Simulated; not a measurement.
Runs of the program on CrAgS2. The structure is trigonal, space group R3m (No. 160). Conventional cell: a = 3.497 Å, b = 3.497 Å, c = 20.481 Å, α = 90.00°, β = 90.00°, γ = 120.00°. Ag (site symmetry 3m) has 4 S at 2.36 to 2.71 Å as nearest neighbours. Cr (site symmetry 3m) has 6 S at 2.39 to 2.45 Å as nearest neighbours. S (site symmetry 3m) has 3 Cr at 2.45 Å and 3 Ag at 2.71 Å as nearest neighbours. S (site symmetry 3m) has 1 Ag at 2.36 Å and 3 Cr at 2.39 Å as nearest neighbours.

```csv
task,level,cell,k mesh,cutoff (eV),points for each segment of the path,gap on the mesh (eV),pressure (GPa),moment (μB),relaxed volume (Å³/atom),largest force (eV/Å)
relaxation of cell and atoms,PBE+D3(BJ),relaxed,9 × 9 × 9,420,-,0.69,0.0,3.00,17.67,-
projected density of states,r2SCAN,as given,9 × 9 × 9,500,-,1.21,0.8,3.00,-,0.41
band structure,PBEsol,as given,9 × 9 × 9,420,14,0.63,-3.7,3.00,-,0.57
relaxation of cell and atoms,BLYP+D3(BJ),relaxed,9 × 9 × 9,420,-,0.68,0.0,3.00,17.93,-
single point,PBE,as given,6 × 6 × 6,420,-,(a),1.1,3.00,-,(b)
```

Alike in all rows: potentials or basis built-in PAW; spin collinear, ferromagnetic start; smearing fermi-dirac 0.05 eV.

Task: Fill in the values left out.

Result: (a) 0.72; (b) 0.54.

Caveats: a cell with one magnetic atom can't hold antiferromagnetic order, which such compounds often take; odd divisions of the mesh miss points on the zone boundary, where band edges often lie, so the gap on the mesh can be too wide (some runs); the PAW data sets come from PBE, with cores solved anew for the run's functional, which leaves a small shift of forces and pressure (some runs); the plane-wave basis is chosen anew once the cell has moved, so the energies of steps on either side of that aren't comparable (some runs); the magnetic or orbital state may not be the lowest (some runs).

A k mesh can miss the band edges, and the runs leave out spin-orbit coupling on Ag.

Cost: 5 timed runs behind this (inputs of 4 atoms) took 9.9 s to 2.7 min of wall time each (median 2 min), on 2 threads of Arm Neoverse V1. Of these: PBE single point, 9.9 s; PBEsol band structure, 51 s; PBE+D3(BJ) cell relaxation, 2 min; BLYP+D3(BJ) cell relaxation, 2 min. Launch command: `dft run input.yaml --threads 2 --pin off --max-ram 5120MiB --backend cpu --events-out ev --progress --plain --runs-dir out`. This isn't a like-for-like benchmark. The hosts were shared, and the program was a development build.
